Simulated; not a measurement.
Input and command of a plane-wave DFT calculation:

```yaml
crystal:
  lattice:
    - [1.4861015843, 0.8580011497, 5.4441053122]
    - [-1.4861015843, 0.8580011497, 5.4441053122]
    - [0.0, -1.7160022995, 5.4441053122]
  atoms:
    - { symbol: Na, position: [0.5, 0.5, 0.5] }
    - { symbol: Ti, position: [0.0, 0.0, 0.0], spin: 0.38 }
    - { symbol: O, position: [0.2630799563, 0.2630799563, 0.2630799563] }
    - { symbol: O, position: [0.7369200437, 0.7369200437, 0.7369200437] }
basis:
  ecutwfc: 420
kpoints:
  mp_grid: { grid: [12, 12, 12] }
hamiltonian:
  xc: pbe
  dispersion: d3bj
scf:
  occupations: { method: gaussian, width: 0.1 }
output:
  forces: true
  stress: true
  eigenvalues: true
  populations: true
magnetization:
  spin_polarized: true
relax:
  adjacent_minimum: "off"
  f_tol: 0.025
  max_steps: 70
  cell: { stress_tol: 0.12 }
```

```bash
dft run input.yaml --threads 2 --pin off --max-ram 5120MiB --backend cpu --events-out ev --progress --plain --runs-dir out
```

Processor: Arm Neoverse V1, 2 threads, on a host shared with other jobs.

Problem. Estimate time, memory and problem size.

Solution. About 76 s on 2 threads of Arm Neoverse V1 (shared host), peak memory 0.57 GiB. It solves 21 bands at 189 k points (the mesh reduced by the symmetry that the task leaves, which can be less than the crystal's) with about 793 plane waves (on the last cell), in 47 SCF iterations over 5 ionic steps.
